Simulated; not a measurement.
Zone-centre modes in Cs2HfF6

All numbers below come from DFT PBEsol, scalar-relativistic, plane waves, PAW. Settings: plane waves to 420 eV, k-mesh 6×6×6 (Γ-centred), Gaussian smearing 0.05 eV. Spin–orbit coupling is left out, which can shift energies with elements as heavy as these. No spin polarisation.

Reference structure (relaxed at this level; it needn't be the usual structure):

```
Cs Hf F
1.0
     6.34441    0.00000    0.00000
    -3.17220    5.49442    0.00000
     0.00000    0.00000    4.98825
Cs Hf F
2 1 6
Direct
  0.33333 0.66667 0.69681
  0.66667 0.33333 0.30319
  0.00000 0.00000 0.00000
  0.15216 0.84784 0.22194
  0.15216 0.30432 0.22194
  0.69568 0.84784 0.22194
  0.84784 0.15216 0.77806
  0.30432 0.15216 0.77806
  0.84784 0.69568 0.77806
```

Harmonic modes by finite displacements of 0.02 Å, without the LO–TO term.

Task: At this geometry, is the structure stable against these modes?

Result: Yes: no mode is imaginary beyond 10 cm⁻¹, and only the three translations lie near zero.

Task: List the wavenumbers in cm⁻¹.

Result: 0, 0, 0, 51, 57, 59, 63, 63, 70, 70, 70, 70, 130, 130, 145, 158, 192, 192, 227, 227, 239, 457, 462, 462, 469, 469, 572.

Cost: 1 run of about 8.2 core-minutes, on Arm Neoverse V1 (shared hosts).